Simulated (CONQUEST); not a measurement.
PbS (Galena) under changes of volume

One of the cells (26.086 Å³/atom); the others are scaled copies at fixed shape and fractional positions:

```xyz
4
Lattice="4.1942 0.0000 0.0000 0.0000 4.1942 0.0000 0.0000 0.0000 5.9315" Properties=species:S:1:pos:R:3 pbc="T T T"
Pb    0.0000    0.0000    0.0000
Pb    2.0971    2.0971    2.9657
S     0.0000    0.0000    2.9657
S     2.0971    2.0971    0.0000
```

| Property | Result |
| --- | --- |
| Program | CONQUEST 1.3 |
| Functional | PBEsol |
| Potentials or basis | PseudoDojo NC PBEsol, DZP, grid of 40 × 40 × 60 points |
| k mesh | 6 × 6 × 5 |
| Occupations | fermi-dirac, width 0.05 eV |
| Spin | no spin polarisation |

```tsv
volume (Å³/atom)	energy over the lowest point (meV/atom)	pressure (GPa)
24.521	?	?
25.042	6.36	2.3
25.564	1.10	1.0
26.086	0.00	-0.3
26.607	2.80	-1.4
27.129	9.20	-2.5
27.651	18.76	-3.3
```

**Question.** What does the run at 24.521 Å³/atom give?

**Answer.** Energy over the lowest point 16.53 meV/atom; pressure 3.9 GPa.

Worked out: A Birch-Murnaghan fit of order 3 (a polynomial in V^(-2/3)) to the other rows has its minimum at 25.96 Å³/atom with B0 = V·E''(V) = 60 GPa and B' = 3.4. It gives 16.26 meV/atom at 24.521 Å³/atom, against the run's 16.53, and -dE/dV = 3.8 GPa, against 3.9.

Energies are extrapolated to zero smearing.

Caveats: the basis of atomic orbitals isn't converged, which shifts pressures, moduli and gaps; the run breaks the cell's symmetry a little (some runs).

Time and hardware: 7 timed runs behind this (PBEsol equation of state) needed 32 to 35 s of wall time each (median 34 s), on one thread of Intel Xeon Platinum 8581C (Emerald Rapids). Launch command: `Conquest`. The hosts were shared with other jobs, which can slow a run.
